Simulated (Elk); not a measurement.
An input for Elk 11.2.3 (patched build) (ThAs):

Contents of elk.in:

```
tasks
  0
  5

xctype
  100 0 659

nempty
  8

epspot
  1e-06

epsengy
  0.0001

maxscl
  60

stype
  3

swidth
  0.000367493

lmaxo
  8

exxq0
  0

ngridq
  4 4 4

spinorb
  .true.

sppath
  './'

avec
  0.00000000000 5.64272220813 5.64272220813
  5.64272220813 0.00000000000 5.64272220813
  5.64272220813 5.64272220813 0.00000000000

atoms
  2
  'Th.in'
  1
  0.0000000000 0.0000000000 0.0000000000   0.000 0.000 0.000
  'As.in'
  1
  0.5000000000 0.5000000000 0.5000000000   0.000 0.000 0.000

ngridk
  4 4 4
```

The input Th.in:

```
 'Th'                                       : spsymb
 'thorium'                                  : spname
  -90.0000                                  : spzn
   422979.5809                              : spmass
  0.210819E-06    3.0000    51.7499    800    : rminsp, rmt, rmaxsp, nrmt
  26                                        : nstsp
   1   0   1   2.00000  T                   : nsp, lsp, ksp, occsp, spcore
   2   0   1   2.00000  T
   2   1   1   2.00000  T
   2   1   2   4.00000  T
   3   0   1   2.00000  T
   3   1   1   2.00000  T
   3   1   2   4.00000  T
   3   2   2   4.00000  T
   3   2   3   6.00000  T
   4   0   1   2.00000  T
   4   1   1   2.00000  T
   4   1   2   4.00000  T
   4   2   2   4.00000  T
   4   2   3   6.00000  T
   4   3   3   6.00000  T
   4   3   4   8.00000  T
   5   0   1   2.00000  T
   5   1   1   2.00000  T
   5   1   2   4.00000  T
   5   2   2   4.00000  F
   5   2   3   6.00000  F
   6   0   1   2.00000  F
   6   1   1   2.00000  F
   6   1   2   4.00000  F
   6   2   2   2.00000  F
   7   0   1   2.00000  F
   1                                        : apword
    0.1500   0  F                           : apwe0, apwdm, apwve
   0                                        : nlx
   6                                        : nlorb
   0   2                                    : lorbl, lorbord
    0.1500   0  F                           : lorbe0, lorbdm, lorbve
    0.1500   1  F
   1   2                                    : lorbl, lorbord
    0.1500   0  F                           : lorbe0, lorbdm, lorbve
    0.1500   1  F
   2   2                                    : lorbl, lorbord
    0.1500   0  F                           : lorbe0, lorbdm, lorbve
    0.1500   1  F
   2   2                                    : lorbl, lorbord
    0.1500   0  F                           : lorbe0, lorbdm, lorbve
   -3.2122   0  T
   0   2                                    : lorbl, lorbord
    0.1500   0  F                           : lorbe0, lorbdm, lorbve
   -1.6772   0  T
   1   2                                    : lorbl, lorbord
    0.1500   0  F                           : lorbe0, lorbdm, lorbve
   -0.7795   0  T
```

File As.in:

```
 'As'                                       : spsymb
 'arsenic'                                  : spname
  -33.0000                                  : spzn
   136573.7220                              : spmass
  0.348155E-06    2.4000    44.7786    500    : rminsp, rmt, rmaxsp, nrmt
  12                                        : nstsp
   1   0   1   2.00000  T                   : nsp, lsp, ksp, occsp, spcore
   2   0   1   2.00000  T
   2   1   1   2.00000  T
   2   1   2   4.00000  T
   3   0   1   2.00000  T
   3   1   1   2.00000  T
   3   1   2   4.00000  T
   3   2   2   4.00000  F
   3   2   3   6.00000  F
   4   0   1   2.00000  F
   4   1   1   1.00000  F
   4   1   2   2.00000  F
   1                                        : apword
    0.1500   0  F                           : apwe0, apwdm, apwve
   0                                        : nlx
   5                                        : nlorb
   0   2                                    : lorbl, lorbord
    0.1500   0  F                           : lorbe0, lorbdm, lorbve
    0.1500   1  F
   1   2                                    : lorbl, lorbord
    0.1500   0  F                           : lorbe0, lorbdm, lorbve
    0.1500   1  F
   2   2                                    : lorbl, lorbord
    0.1500   0  F                           : lorbe0, lorbdm, lorbve
    0.1500   1  F
   2   2                                    : lorbl, lorbord
    0.1500   0  F                           : lorbe0, lorbdm, lorbve
   -1.4917   0  T
   0   2                                    : lorbl, lorbord
    0.1500   0  F                           : lorbe0, lorbdm, lorbve
   -0.5401   0  T
```

Potentials or basis: APW+lo default.

Launch:

```console
$ OMP_NUM_THREADS=4 elk
```

**Question.** What does the program do with it?

**Answer.** The run stopped without a result. It printed:

Output:

```text
┌─────────────────────────────────┐
│ Elk code version 11.2.3 started │
└─────────────────────────────────┘

Error(libxcifc): unsupported gradient type
```

Time and hardware: the r2SCANh single point with spin-orbit coupling behind this (2 atoms in its input) lasted 0.01 s of wall time on 4 threads of Arm Neoverse N1. The host was shared with other jobs, which can slow a run.
